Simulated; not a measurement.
## BaHgGeSe$_{4}$ from LDA upwards

The starting cell is an entry of the Crystallography Open Database, a measured cell (2019, 153 K):

```
Ba Ge Hg Se
1.0
    11.25500    0.00000    0.00000
     0.00000    5.51650    3.34235
     0.00000   -5.51650    3.34235
Ba Ge Hg Se
2 2 2 8
Direct
  0.00000 0.99968 0.99968
  0.50000 0.99968 0.99968
  0.25000 0.69656 0.26324
  0.75000 0.26324 0.69656
  0.25000 0.26426 0.60214
  0.75000 0.60214 0.26426
  0.58301 0.46627 0.92513
  0.41699 0.92513 0.46627
  0.91699 0.46627 0.92513
  0.08301 0.92513 0.46627
  0.25000 0.69392 0.89248
  0.75000 0.89248 0.69392
  0.25000 0.30746 0.18434
  0.75000 0.18434 0.30746
```

Atoms and cell were relaxed at zero pressure with plane-wave PAW DFT (one set of PAW datasets, made under PBE, for all functionals; 420 eV, r2SCAN 500 eV; 2×4×4 Γ-centred mesh, fermi-dirac occupations of width 0.020 eV; no spin polarisation, no spin-orbit coupling, no dispersion correction), keeping the symmetry (Ama2, No. 40).

Four functionals were used, LDA, PBEsol, PBE and r2SCAN. Their relaxed conventional cells, unnamed:

```tsv
run	a (Å)	b (Å)	c (Å)	volume (Å³/atom)
A	11.382	11.160	6.766	30.70
B	11.281	10.996	6.643	29.43
C	11.529	11.255	6.794	31.49
D	11.123	10.845	6.571	28.31
```

Task: Which run is LDA's and which PBE's?

Result: D is LDA, which overbinds and gives the smallest cell, and C is PBE, as a rule the largest. Of the two between, B is PBEsol and A is r2SCAN, an order that varies from crystal to crystal. Formation energies in eV an atom: LDA -0.802, PBEsol -0.813, PBE -0.827, r2SCAN -0.962.

Caveats: each relaxation keeps the start's symmetry, so a distorted cell may lie lower; computed cells are at 0 K with fixed nuclei; no spin-orbit coupling, which moves formation energies of heavy elements; formation energies are at zero smearing against the elements' usual phases under the same functional, gases as free molecules, uncorrected.

Cost: 5 timed runs behind this (inputs of 14 atoms) took 2.5 to 6.9 min of wall time each (median 3.6 min), on 4 threads of Arm Neoverse V2. Launch command: `dft run input.yaml --threads 4 --pin off --max-ram 10240MiB --backend cpu --events-out ev --progress --plain --runs-dir out`. The hosts were shared with other jobs. The program was a development build.
